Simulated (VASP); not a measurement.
# Na3Bi (P6_3/mmc) in VASP: relaxation of cell and atoms with PBEsol

Aim: the relaxation of cell and atoms of Na3Bi with PBEsol.

All numbers are computed with VASP 6.6.1; they aren't measurements. Logs are shortened: lines on timing, memory, paths and dates and some standing lists are left out, and cuts for length are marked.

## 1. Starting point

It takes space group P6_3/mmc (No. 194, hexagonal). Conventional cell: a = 5.448 Å, b = 5.448 Å, c = 9.655 Å, α = 90.00°, β = 90.00°, γ = 120.00°. Around Bi (site symmetry -6m2) lie 11 Na at 3.15 to 3.53 Å. Around Na (site symmetry 3m) lie 4 Bi at 3.22 to 3.53 Å and 7 Na at 3.22 to 3.53 Å. Na (site symmetry -6m2) has 3 Bi at 3.15 Å and 6 Na at 3.53 Å as nearest neighbours.

## 2. Relaxation of cell and atoms, PBEsol

The input, INCAR:

```
  PREC = Accurate
  ENCUT = 600
  EDIFF = 1E-7
  ISMEAR = -1
  SIGMA = 0.05
  LREAL = False
  LASPH = True
  NELM = 80
  ALGO = Normal
  ISIF = 3
  LWAVE = False
  LCHARG = False
  GGA = PS
  IBRION = 2
  NSW = 40
  EDIFFG = -0.02
```

The input, KPOINTS:

```
regular mesh
0
Gamma
  5 5 3
```

The input, POSCAR:

```
Na3Bi
1.0
    5.4480000000      0.0000000000      0.0000000000
   -2.7240000000      4.7181063998      0.0000000000
    0.0000000000      0.0000000000      9.6550000000
Bi Na
2 6
Direct
    0.6666666667      0.3333333333      0.7500000000
    0.3333333333      0.6666666667      0.2500000000
    0.6666666667      0.3333333333      0.4170000000
    0.3333333333      0.6666666667      0.9170000000
    0.6666666667      0.3333333333      0.0830000000
    0.3333333333      0.6666666667      0.5830000000
    0.0000000000      0.0000000000      0.7500000000
    0.0000000000      0.0000000000      0.2500000000
```

Potentials or basis: VASP PAW PBE potentials, release 64 (Bi_d, Na_pv).

Run with:

```console
$ cat potpaw_PBE.64/Bi_d/POTCAR potpaw_PBE.64/Na_pv/POTCAR > POTCAR
$ mpirun -np 1 vasp_std > vasp.out
```

OUTCAR:

```text
PREC = Accurate
   ENCUT = 600
   EDIFF = 1E-7
   ISMEAR = -1
   LREAL = False
   LASPH = True
   NELM = 80
   ISIF = 3
   GGA = PS
   IBRION = 2
   NSW = 40
   EDIFFG = -0.02

 ion  position               nearest neighbor table
   1  0.667  0.333  0.750-   7 3.15   7 3.15   7 3.15   3 3.22   5 3.22
   2  0.333  0.667  0.250-   8 3.15   8 3.15   8 3.15   4 3.22   6 3.22
   3  0.667  0.333  0.417-   1 3.22
   4  0.333  0.667  0.917-   2 3.22
   5  0.667  0.333  0.083-   1 3.22
   6  0.333  0.667  0.583-   2 3.22
   7  0.000  0.000  0.750-   1 3.15   1 3.15   1 3.15
   8  0.000  0.000  0.250-   2 3.15   2 3.15   2 3.15

  LATTYP: Found a hexagonal cell.
 ALAT       =     5.4480000000
 C/A-ratio  =     1.7722099853

  Lattice vectors:

 A1 = (   5.4480000000,   0.0000000000,   0.0000000000)
 A2 = (  -2.7240000000,   4.7181063998,   0.0000000000)
 A3 = (   0.0000000000,   0.0000000000,   9.6550000000)

Analysis of symmetry for initial positions (statically):
=====================================================================
 Subroutine PRICEL returns:
 Original cell was already a primitive cell.

 Routine SETGRP: Setting up the symmetry group for a
 hexagonal supercell.

 Subroutine GETGRP returns: Found 24 space group operations
 (whereof 12 operations were pure point group operations)
 out of a pool of 24 trial point group operations.

The static configuration has the point symmetry D_3d.
 The point group associated with its full space group is D_6h.

Analysis of symmetry for dynamics (positions and initial velocities):
=====================================================================
 Subroutine PRICEL returns:
 Original cell was already a primitive cell.

 Routine SETGRP: Setting up the symmetry group for a
 hexagonal supercell.

 Subroutine GETGRP returns: Found 24 space group operations
 (whereof 12 operations were pure point group operations)
 out of a pool of 24 trial point group operations.

The dynamic configuration has the point symmetry D_3d.
 The point group associated with its full space group is D_6h.

 Subroutine INISYM returns: Found 24 space group operations
 (whereof 12 operations are pure point group operations),
 and found     1 'primitive' translations

----------------------------------------------------------------------------------------

                                     Primitive cell

  volume of cell :     248.1745

  direct lattice vectors                    reciprocal lattice vectors
     5.448000000  0.000000000  0.000000000     0.183553598  0.105974719  0.000000000
    -2.724000000  4.718106400  0.000000000     0.000000000  0.211949438  0.000000000
     0.000000000  0.000000000  9.655000000     0.000000000  0.000000000  0.103573278

  length of vectors
     5.448000000  5.448000000  9.655000000     0.211949438  0.211949438  0.103573278

  position of ions in fractional coordinates (direct lattice)
     0.666666667  0.333333333  0.750000000
     0.333333333  0.666666667  0.250000000
     0.666666667  0.333333333  0.417000000
     0.333333333  0.666666667  0.917000000
     0.666666667  0.333333333  0.083000000
     0.333333333  0.666666667  0.583000000
     0.000000000  0.000000000  0.750000000
     0.000000000  0.000000000  0.250000000

  ion indices of the primitive-cell ions
   primitive index   ion index
                 1           1
                 2           2
                 3           3
                 4           4
                 5           5
                 6           6
                 7           7
                 8           8

----------------------------------------------------------------------------------------

 KPOINTS: regular mesh

Automatic generation of k-mesh.
 Grid dimensions read from file:
 generate k-points for:    5    5    3

 Generating k-lattice:

  Cartesian coordinates                     Fractional coordinates (reciprocal lattice)
     0.036710720  0.021194944  0.000000000     0.200000000  0.000000000  0.000000000
     0.000000000  0.042389888  0.000000000     0.000000000  0.200000000  0.000000000
     0.000000000  0.000000000  0.034524426     0.000000000  0.000000000  0.333333333

  Length of vectors
     0.042389888  0.042389888  0.034524426

  Shift w.r.t. Gamma in fractional coordinates (k-lattice)
     0.000000000  0.000000000  0.000000000

 Subroutine IBZKPT returns following result:
 ===========================================

 Found     10 irreducible k-points:

 Following reciprocal coordinates:
            Coordinates               Weight
  0.000000  0.000000  0.000000      1.000000
  0.200000  0.000000  0.000000      6.000000
  0.400000 -0.000000  0.000000      6.000000
  0.200000  0.200000  0.000000      6.000000
  0.400000  0.200000  0.000000      6.000000
  0.000000  0.000000  0.333333      2.000000
  0.200000  0.000000  0.333333     12.000000
  0.400000 -0.000000  0.333333     12.000000
  0.200000  0.200000  0.333333     12.000000
  0.400000  0.200000  0.333333     12.000000
   k-points           NKPTS =     10   k-points in BZ     NKDIM =     10   number of bands    NBANDS=     43
   number of dos      NEDOS =    301   number of ions     NIONS =      8
   total plane-waves  NPLWV = 184320
   dimension x,y,z NGX =    48 NGY =   48 NGZ =   80
   dimension x,y,z NGXF=    96 NGYF=   96 NGZF=  160
   ions per type =               2   6
   NGX,Y,Z   is equivalent  to a cutoff of  14.65, 14.65, 13.77 a.u.
   NGXF,Y,Z  is equivalent  to a cutoff of  29.29, 29.29, 27.55 a.u.
 SYSTEM =  unknown system
   PREC   = accura    normal or accurate (medium, high low for compatibility)
   ISTART =      0    job   : 0-new  1-cont  2-samecut
   ICHARG =      2    charge: 1-file 2-atom 10-const
   ISPIN  =      1    spin polarized calculation?
   LNONCOLLINEAR =      F non collinear calculations
   LSORBIT =      F    spin-orbit coupling
   LASPH  =      T    aspherical Exc in radial PAW
   ENCUT  =  600.0 eV  44.10 Ry    6.64 a.u.  10.88 10.88 19.28*2*pi/ulx,y,z
   NELM   =     80;   NELMIN=  2; NELMDL= -5     # of ELM steps
   EDIFF  = 0.1E-06   stopping-criterion for ELM
   LREAL  =      F    real-space projection
   EDIFFG = -.2E-01   stopping-criterion for IOM
   NSW    =     40    number of steps for IOM
   IBRION =      2    ionic relax: 0-MD 1-quasi-New 2-CG
   NFREE  =      1    steps in history (QN), initial steepest desc. (CG)
   ISIF   =      3    stress and relaxation
   ISYM   =      2    0-nonsym 1-usesym 2-fastsym
   POTIM  = 0.5000    time-step for ionic-motion
   TEBEG  =    0.0;   TEEND  =   0.0 temperature during run
   PSTRESS=    0.0 pullay stress
   NELECT =      72.0000    total number of electrons
   NUPDOWN=      -1.0000    fix difference up-down
   EMIN   =  10.00;   EMAX   =-10.00  energy-range for DOS
   EFERMI =   0.00;   METHOD = LEGACY
   ISMEAR =    -1;   SIGMA  =   0.05  broadening in eV -4-tet -1-fermi 0-gaus
   EFERMI_NEDOS =   21; number of points for ismear=-14 and -15
   IALGO  =     38    algorithm
   IMIX   =      4    mixing-type and parameters
     AMIX     =   0.40;   BMIX     =  1.00
     AMIX_MAG =   1.60;   BMIX_MAG =  1.00
  volume/ion in A,a.u.               =      31.02       209.35
  Fermi-wavevector in a.u.,A,eV,Ry     =   1.083760  2.048010 15.980542  1.174537
  Thomas-Fermi vector in A             =   2.219834
   LORBIT       =      0    0 simple, 1 ext, 2 COOP (PROOUT), +10 PAW based schemes
   GGA     = PS    functional components
   LHFCALC =     F    Hartree Fock is set to
   AEXX    =    0.0000 exact exchange contribution
   IVDW    =     0    specifies the selected vdW correction
   LEPSILON=     F    determine dielectric tensor
   LRPA    =     F    only Hartree local field effects (RPA)
 conjugate gradient relaxation of ions
 non-spin polarized calculation
  energy-cutoff  :      600.00
  volume of cell :      248.17
 maximum number of plane-waves:      8311
 NGX is ok and might be reduce to    48
   NGX = 21   NGY = 21   NGZ = 39

--------------------------------------- Ionic step        1  -------------------------------------------

 number of electron      71.9999988 magnetization

 Free energy of the ion-electron system (eV)
  ---------------------------------------------------
  ext. energy  EPLUGINS =         0.00000000
  ---------------------------------------------------
  free energy    TOTEN  =       -20.07339854 eV

  energy without entropy =      -20.06843425  energy(sigma->0) =      -20.07091639

------------------------ aborting loop because EDIFF is reached ----------------------------------------

  FORCE on cell =-STRESS in cart. coord.  units (eV):
  Direction    XX          YY          ZZ          XY          YZ          ZX
  --------------------------------------------------------------------------------------
  -------------------------------------------------------------------------------------
  Total       -0.4904391     -0.4904391     -0.2230051      0.0000000      0.0000000      0.0000000
  in kB       -3.1662017     -3.1662017     -1.4396877      0.0000000      0.0000000      0.0000000
  external PRESSURE =      -2.5906970 kB  Pullay stress =       0.0000000 kB
[... 69 lines left out ...]
  energy  without entropy=      -20.0708802177  energy(sigma->0) =      -20.07335345

--------------------------------------- Ionic step        3  -------------------------------------------

 number of electron      72.0000004 magnetization

 Free energy of the ion-electron system (eV)
  ---------------------------------------------------
  ext. energy  EPLUGINS =         0.00000000
  ---------------------------------------------------
  free energy    TOTEN  =       -20.07663520 eV

  energy without entropy =      -20.07170497  energy(sigma->0) =      -20.07417009

 E-fermi :   1.8080     XC(G=0):  -7.7651

 val. band max:        1.7334892260   @ k =   0.0000   0.0000   0.0000
 cond. band min:       2.5830445326   @ k =   0.0000   0.0000   0.3333
 fundamental gap:      0.8495553066
 Fermi energy:         1.8079634070

 k-point     1 :       0.0000    0.0000    0.0000
  band No.  band energies     occupation
      1     -22.2951      2.00000
      2     -22.2918      2.00000
      3     -22.2918      2.00000
      4     -22.2888      2.00000
      5     -22.2864      2.00000
      6     -22.2864      2.00000
[... 484 lines left out ...]
  FREE ENERGIE OF THE ION-ELECTRON SYSTEM (eV)
  ---------------------------------------------------
  free  energy   TOTEN  =       -20.0766351975 eV

  energy  without entropy=      -20.0717049726  energy(sigma->0) =      -20.07417009

 reached required accuracy - stopping structural energy minimisation
```

It took 13 min on 1 thread of AMD EPYC, shared host; peak memory 0.48 GiB.

What came out:

| Item | Value |
| --- | --- |
| Free energy | -20.0766 eV |
| Relaxed volume | 30.58 Å³/atom |
| Relaxed cell | a = 5.417 Å, b = 5.417 Å, c = 9.630 Å, α = 90.00°, β = 90.00°, γ = 120.00° |
| Space group after relaxing (to 0.05 Å) | P6_3/mmc (No. 194) |
| Energy gained by relaxing | 0.4 meV/atom |
| Ionic steps | 3 |
| Pressure after relaxing | 0.0 GPa |
| Largest force after relaxing | 0.009 eV/Å |
| Band gap on the k mesh | none (metal or under the smearing width) |

Forces in eV/Å, atoms in the order of the input:
```
Bi   0.000  0.000  0.000
Bi   0.000  0.000  0.000
Na   0.000  0.000  0.009
Na   0.000  0.000  0.009
Na   0.000  0.000 -0.009
Na   0.000  0.000 -0.009
Na   0.000  0.000  0.000
Na   0.000  0.000  0.000
```

The path:
```
step  energy change (eV)  largest force (eV/Å)  pressure (GPa)  volume (Å³)
   1              0.0000                0.0177           -0.26       248.17
   2             -0.0024                0.0132           -0.12       246.38
   3             -0.0032                0.0088            0.00       244.67
```

Final structure:
```xyz
8
Lattice="5.4165 0.0000 0.0000 -2.7083 4.6909 0.0000 0.0000 0.0000 9.6297" Properties=species:S:1:pos:R:3 pbc="T T T"
Bi    2.7083    1.5636    7.2222
Bi    0.0000    3.1272    2.4074
Na    2.7083    1.5636    4.0172
Na    0.0000    3.1272    8.8321
Na    2.7083    1.5636    0.7976
Na    0.0000    3.1272    5.6124
Na    0.0000    0.0000    7.2222
Na    0.0000    0.0000    2.4074
```

Levels at points of the mesh, in eV from the Fermi level:
| k point | band 32 | band 33 | band 34 | band 35 | band 36 | band 37 | band 38 | band 39 | band 40 | band 41 |
| --- | --- | --- | --- | --- | --- | --- | --- | --- | --- | --- |
| (0.00, 0.00, 0.00) | -0.32 | -0.30 | -0.25 | -0.25 | -0.07 | -0.07 | 1.32 | 3.46 | 3.59 | 3.59 |

Caveat: the PAW data sets were made with another functional, which shifts forces and pressure a little; spin-orbit coupling is left out, which moves the levels of the heavy elements.
